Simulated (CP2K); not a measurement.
## CuPt under changes of volume

One of the cells (13.644 Å³/atom); the others are scaled copies at fixed shape and fractional positions:

```xyz
2
Lattice="4.5266 0.0000 0.0000 3.7066 2.5983 0.0000 3.7066 1.1698 2.3201" Properties=species:S:1:pos:R:3 pbc="T T T"
Pt    5.9699    1.8840    1.1600
Cu    0.0000    0.0000    0.0000
```

The cell comes from a database or a generator and needn't be the stable form of this composition.

```yaml
Program: CP2K 2026.2
Functional: PBEsol
Potentials_or_basis: POTENTIAL_UZH Pt GTH-PBE-q18, Cu GTH-PBE-q11; TZVP-MOLOPT-PBE-GTH basis
Density_cutoff: 6123 eV
k_mesh: 11 × 11 × 11
Occupations: fermi-dirac, width 0.05 eV
Spin: no spin polarisation
```

```tsv
volume (Å³/atom)	energy over the lowest point (meV/atom)	pressure (GPa)
12.825	?	?
13.098	7.84	7.3
13.371	0.00	2.0
13.644	0.66	-2.7
13.916	8.82	-6.8
14.189	23.58	-10.4
14.462	44.14	-13.6
```

What does the run at 12.825 Å³/atom give?

Energy over the lowest point 25.31 meV/atom; pressure 13.3 GPa.

Worked out: A Birch-Murnaghan fit of order 3 (a polynomial in V^(-2/3)) to the other rows has its minimum at 13.48 Å³/atom with B0 = V·E''(V) = 234 GPa and B' = 5.3 at fixed shape and positions, which overstates the stiffness. It gives 25.39 meV/atom at 12.825 Å³/atom, against the run's 25.31, and -dE/dV = 13.4 GPa, against 13.3.

Energies are extrapolated to zero smearing.

Caveats: the potentials were made for another functional, which shifts forces and pressure; the basis of atomic orbitals isn't converged, which shifts pressures, moduli and gaps.

Cost: 7 timed runs behind this (PBEsol single point; inputs of 2 atoms) took 3.9 to 5.5 min of wall time each (median 5 min), on one thread of Arm Neoverse V2. Launch command: `OMP_NUM_THREADS=1 cp2k.psmp -i cupt_eos.inp -o cupt_eos.out`. The hosts were shared, so the times are rough.
